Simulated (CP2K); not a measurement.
## YN under changes of volume

One of the cells (18.567 Å³/atom); the others are scaled copies at fixed shape and fractional positions:

```
CELL_PARAMETERS angstrom
3.74483 0.00000 0.00000
1.87241 3.24312 0.00000
1.87241 1.08104 3.05764
ATOMIC_POSITIONS crystal
Y 0.00000 0.00000 0.00000
N 0.25000 0.25000 0.25000
```

The cell comes from a database or a generator and needn't be the stable form of this composition.

* Program: CP2K 2026.2
* Functional: PBE
* Potentials or basis: POTENTIAL_UZH Y GTH-PBE-q11, N GTH-PBE-q5; TZVP-MOLOPT-PBE-GTH basis
* Density cutoff: 6123 eV
* k mesh: 9 × 9 × 9
* Occupations: fermi-dirac, width 0.05 eV
* Spin: no spin polarisation

```csv
volume (Å³/atom),energy over the lowest point (meV/atom),pressure (GPa),gap on the mesh (eV)
17.453,?,?,?
17.825,7.50,4.1,2.22
18.196,0.95,1.6,2.17
18.567,0.00,-0.7,2.12
18.939,4.20,-2.8,2.07
19.310,12.96,-4.7,2.02
19.681,25.90,-6.4,1.97
```

Q: What does the run at 17.453 Å³/atom give?

A: Energy over the lowest point 20.24 meV/atom; pressure 6.9 GPa; gap on the mesh 2.27 eV.

Worked out: A Birch-Murnaghan fit of order 3 (a polynomial in V^(-2/3)) to the other rows has its minimum at 18.44 Å³/atom with B0 = V·E''(V) = 113 GPa and B' = 4.0. It gives 20.34 meV/atom at 17.453 Å³/atom, against the run's 20.24, and -dE/dV = 7.0 GPa, against 6.9. A straight line through the other rows of the gap, of slope -2.52 eV per unit of ln V, extrapolates to 2.27 eV, against the run's 2.27.

Energies are extrapolated to zero smearing.

Caveats: an odd mesh through Γ misses points on the zone boundary, where band edges often lie; the basis of atomic orbitals isn't converged, which shifts pressures, moduli and gaps. Spin-orbit coupling on Y is left out.

Run times: 7 timed runs behind this (PBE single point; inputs of 2 atoms) needed 84 s to 1.9 min of wall time each (median 95 s), on one thread of Intel Xeon Platinum 8375C (Ice Lake). Launch command: `OMP_NUM_THREADS=1 cp2k.psmp -i yn_eos.inp -o yn_eos.out`. The hosts were shared with other jobs.
